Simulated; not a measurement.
Simulated. Plane-wave DFT: an element X is put into a periodic supercell of the crystal below and the atoms relax. X is one of the candidates, and is told by the neutral defect's formation energy over the elements (uncorrected), its moments where the run had spin, and its relaxed neighbours, eight at most.

```
cell
1.0
    -2.1408    2.1408    7.3233
     2.1408   -2.1408    7.3233
     2.1408    2.1408   -7.3233
La Pt Si
2 2 2
Direct
  0.0795 0.0795 0.0000
  0.8295 0.3295 0.5000
  0.6677 0.6677 0.0000
  0.4177 0.9177 0.5000
  0.4998 0.4998 0.0000
  0.2498 0.7498 0.5000
```

| quantity | value |
| --- | --- |
| host atoms in supercell | 30 |
| functional | PBE |
| wave cutoff | 420 eV |
| k mesh | 3, 3, 3 |
| k shift | 0, 0, 0 mesh steps |
| gaussian smearing | 0.05 eV |
| start displacement | 0 angstrom |
| electrons started on | no chosen atoms |
| candidate elements | H, Na, S, Cu, Nb, Bi |
| found formation energy | 1.662 eV |
| found largest move from host sites | 0.038 angstrom |

```
supercell vector  supercell times a (host cell vectors)  supercell times b (host cell vectors)  supercell times c (host cell vectors)
               A                                      2                                     -1                                      1
               B                                     -1                                     -2                                     -3
               C                                      0                                      2                                      1
```

```tsv
change element	change kind	change place a (host cell vectors)	change place b (host cell vectors)	change place c (host cell vectors)
X	on Pt	0.6677	-1.3323	-1
```

```tsv
found neighbour element	found neighbour distance (angstrom)
Si	2.428
Si	2.428
Si	2.438
```

Q: Which element is X?

A: Cu.

Caveats: the atoms kept the symmetry of the start, so a distorted state could lie lower; the supercell is small.

Wall times: PBE single point (30 atoms), 17 s; PBE cell relaxation (6 atoms), 42 s; PBE relaxation (30 atoms), 2.6 min. They ran on 8 threads of Arm Neoverse V1. Launch command: `dft run input.yaml --threads 8 --pin off --max-ram 14336MiB --backend cpu --events-out ev --progress --plain --runs-dir out`. This isn't a like-for-like benchmark. The machines were shared, and the program was a development build.
